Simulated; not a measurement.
BaH2:

```
CELL_PARAMETERS angstrom
4.46203 0.00000 0.00000
-2.23101 3.86423 0.00000
0.00000 0.00000 6.05529
ATOMIC_POSITIONS crystal
Ba 0.33333 0.66667 0.25000
Ba 0.66667 0.33333 0.75000
H 0.00000 0.00000 0.00000
H 0.00000 0.00000 0.50000
H 0.66667 0.33333 0.25000
H 0.33333 0.66667 0.75000
```

The cell comes from a database or a generator and needn't be the stable form of this composition.

Base run:

```yaml
Program: an electronic-structure code
Functional: LDA
Potentials_or_basis: built-in PAW
Cutoff: "420 eV (not typed: the program's choice for these potentials)"
k_mesh: 7 × 7 × 5
Occupations: fermi-dirac, width 0.05 eV
Spin: no spin polarisation
```

Its results: band gap on the k mesh 1.68 eV, indirect (least direct gap 2.56 eV); pressure -3.5 GPa.

Question: After a change of settings the same cell gave: band gap on the k mesh 1.78 eV, indirect (least direct gap 2.65 eV); pressure -2.3 GPa. Which change was it?
A. functional from LDA to PBEsol
B. k mesh from 7 × 7 × 5 to 5 × 5 × 4; spin from no spin polarisation to spin-orbit coupling, no magnetisation; potential files from those of the base run to others of the same set
C. functional from LDA to RPBE

Answer: A.

PBEsol binds less tightly than LDA, so the same cell stands under more pressure.

Caveats: the k mesh misses the band edges, so the gap on the mesh is wider than the one along the path; spin-orbit coupling is left out, which moves the levels of the heavy elements; the PAW data sets come from PBE, with cores solved anew for the run's functional, which leaves a small shift of forces and pressure.

Wall-clock times with 6 atoms in the input: LDA band structure, 1.7 s; PBEsol band structure, 1.8 s; RPBE band structure, 1.8 s; LDA band structure with spin-orbit coupling, 20 s. They ran on 2 threads of AMD EPYC 9R45 (Zen 5). Launch command: `dft run input.yaml --threads 2 --pin off --max-ram 5632MiB --backend cpu --events-out ev --progress --plain --runs-dir out`. This isn't a like-for-like benchmark. The hosts were shared, and the program was a development build.
